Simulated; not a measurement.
Input of a run:

input.yaml

```yaml
crystal:
  lattice:
    - [2.7099397941, 0.0, 0.0]
    - [0.0, 2.7099397941, 0.0]
    - [0.0, 0.0, 3.57832]
  atoms:
    - { symbol: Pt, position: [0.0, 0.0, 0.0] }
    - { symbol: Ni, position: [0.5, 0.5, 0.5], spin: 1.2 }
hamiltonian:
  xc: pbesol
  pseudopotentials: { kind: paw }
magnetization:
  spin_polarized: true
  initial_magnetization: 1.2
  spin_locking: { lock_magnetization: hard }
kpoints:
  mp_grid: { grid: [8, 8, 6] }
scf:
  occupations: { method: fermi_dirac, width: 0.05 }
  lower_state_search: "off"
output:
  forces: true
  stress: true
  eigenvalues: true
```

Potentials or basis: built-in PAW.

The run is started by

```bash
$ dft run input.yaml --threads 2 --pin off --max-ram 5632MiB --backend cpu --events-out ev --progress --plain --runs-dir out
```

**Question.** Predict the pressure.

**Answer.** -5.1 GPa.

Stress tensor (GPa, compression positive):
```
-5.26  0.00  0.00
 0.00 -5.26  0.00
 0.00  0.00 -4.78
```

Caveat: the total moment is fixed, so each spin has its own Fermi level; the PAW data sets come from PBE, with cores solved anew for the run's functional, which leaves a small shift of forces and pressure; the thresholds are loose for stress. Spin-orbit coupling is left out, which matters for the levels of Pt.

Timing: the PBEsol single point behind this (2 atoms in its input) took 3 s (wall time) on 2 threads of Arm Neoverse V1, with a peak memory of 0.33 GiB. The host was shared, so the time is rough. The program was a development build.
